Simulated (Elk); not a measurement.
## RbCl under changes of volume

One of the cells (35.094 Å³/atom); the others are scaled copies at fixed shape and fractional positions:

```xyz
2
Lattice="0.0000 3.2740 3.2740 3.2740 0.0000 3.2740 3.2740 3.2740 0.0000" Properties=species:S:1:pos:R:3 pbc="T T T"
Rb    0.0000    0.0000    0.0000
Cl    3.2740    3.2740    3.2740
```

```yaml
Program: Elk 11.2.3 (patched build)
Functional: LDA
Potentials_or_basis: APW+lo converged
rgkmax: 10
k_mesh: 7 × 7 × 7
Occupations: fermi-dirac, width 0.05 eV
Spin: no spin polarisation
```

| volume (Å³/atom) | energy over the lowest point (meV/atom) | gap on the mesh (eV) |
| --- | --- | --- |
| 32.989 | 0.00 | 4.79 |
| 33.690 | 2.46 | 4.72 |
| 34.392 | 6.55 | 4.66 |
| 35.094 | 12.05 | 4.60 |
| 35.796 | 18.81 | 4.54 |
| 36.498 | 26.64 | 4.48 |
| 37.200 | ? | ? |

Q: What does the run at 37.200 Å³/atom give?

A: Energy over the lowest point 35.42 meV/atom; gap on the mesh 4.42 eV.

Worked out: A Birch-Murnaghan fit of order 3 (a polynomial in V^(-2/3)) to the other rows has its minimum at 32.42 Å³/atom, just outside them, with B0 = V·E''(V) = 22 GPa and B' = 5.1. It gives 35.42 meV/atom at 37.200 Å³/atom, against the run's 35.42. A straight line through the other rows of the gap, of slope -3.04 eV per unit of ln V (its deformation potential), extrapolates to 4.42 eV, against the run's 4.42.

Energies are extrapolated to zero smearing.

Caveats: an odd mesh through Γ misses points on the zone boundary, where band edges often lie (some runs). Spin-orbit coupling on Rb is left out.

Cost: 7 timed runs behind this (LDA equation of state; inputs of 2 atoms) took 23 to 36 s of wall time each (median 33 s), on 4 threads of Arm Neoverse V2. Launch command: `OMP_NUM_THREADS=4 elk`. The hosts were shared, so the times are rough.
